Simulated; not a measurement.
Runs of the program on GdPd3. The structure is cubic, space group Pm-3m (No. 221). Conventional cell: a = 4.080 Å, b = 4.080 Å, c = 4.080 Å, α = 90.00°, β = 90.00°, γ = 90.00°. Around Gd (site symmetry m-3m) lie 12 Pd at 2.88 Å. Pd (site symmetry 4/mmm) has 4 Gd at 2.88 Å and 8 Pd at 2.88 Å as nearest neighbours.

```csv
task,level,spin,cell,k mesh,cutoff (eV),points for each segment of the path,gap on the mesh (eV),pressure (GPa),moment (μB)
band structure,PBEsol,"non-collinear, ferromagnetic start, SOC",as given,7 × 7 × 7,420,14,none,(a),7.00
phonons,LDA,"collinear, ferromagnetic start",as given,6 × 6 × 6,420,-,none,-,7.16
single point,PBE,"collinear, ferromagnetic start",as given,7 × 7 × 7,800,-,none,6.8,(b)
relaxation of cell and atoms,RPBE+D3(BJ),"collinear, ferromagnetic start",relaxed,7 × 7 × 7,420,-,-,0.0,7.03
```

Alike in all rows: potentials or basis built-in PAW; smearing fermi-dirac 0.05 eV.

Estimate the missing entries.

(a) -0.9; (b) 7.04.

Caveats: without U or exact exchange the f levels are misplaced, which can close gaps and shift moments and volumes; the PAW data sets come from PBE, with cores solved anew for the run's functional, which leaves a small shift of forces and pressure (some runs); spin-orbit coupling is left out, which moves the levels of the heavy elements (some runs); the thresholds are loose for stress (some runs); the electronic state changed during the relaxation (some runs); the plane-wave basis is chosen anew once the cell has moved, so the energies of steps on either side of that aren't comparable (some runs).

A k mesh can miss the band edges, and rows without SOC leave out spin-orbit coupling on Gd, Pd.

A gap of «none» marks a metal or a gap under the smearing width.

Wall time of the runs: PBE single point (4 atoms), 11 s; RPBE+D3(BJ) cell relaxation (4 atoms), 23 s; LDA phonon run, 72 s; PBEsol band structure with spin-orbit coupling (4 atoms), 3 min. They ran on 2 threads of Arm Neoverse V2. Launch command: `dft run input.yaml --threads 2 --pin off --max-ram 5120MiB --backend cpu --events-out ev --progress --plain --runs-dir out`. This isn't a like-for-like benchmark. The hosts were shared, so the times are rough. The program was a development build.
